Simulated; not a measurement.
# InTe: pressure against volume

InTe, Fm-3m, a = 6.287 Å. The structure is a COD entry; whether it is the stable form wasn't checked. The program: PBE, PAW, 420 eV, Γ-centred 12×12×12 mesh on 2 atoms, Gaussian smearing 0.10 eV; no spin polarisation. Symmetry fixes shape and atoms, so the cell is only scaled; pressure is positive in compression.

```
V (Å³/atom) P (GPa)
     27.332     6.97
     28.264     4.73
     29.196        ?
     30.127     1.29
     31.059     0.00
     31.991    -1.08
     32.923    -1.97
     34.165    -2.94
```

Task: Take V0 = 31.059 Å³/atom, fit the third-order Birch–Murnaghan form to the other rows, and predict the missing pressure.

Result: With the Eulerian strain f = ½[(V0/V)^(2/3) − 1] and y = P/[3f(1 + 2f)^(5/2)], the form is the line y = B0 + 1.5 B0 (B0′ − 4) f. Rows (f, y): 0.04448, 42.2; 0.03244, 41.5; 0.01026, 39.8; -0.00976, 38.7; -0.01906, 38.0; -0.03078, 37.3. Means f = 0.004597, y = 39.583; Σ(Δf)² = 0.004415, ΣΔfΔy = 0.2899; the slope is their ratio. y = 39.28 + 65.65 f GPa, so B0 = 39.3 GPa and B0′ = 4 + 2 × (65.65)/(3 × 39.28) = 5.11. At V = 29.196, f = 0.02105, y = 40.66 and P = 2.85 GPa. The run gave 2.85 GPa, the same to the digits shown.

Wall times with 2 atoms in the input, where recorded: PBE single point (7 runs), 5 to 7.3 s each; PBE cell relaxation, 29 s. They ran on one thread of Arm Neoverse V1. The times give a sense of scale, and aren't a controlled comparison. The hosts were shared, and the program was a development build.
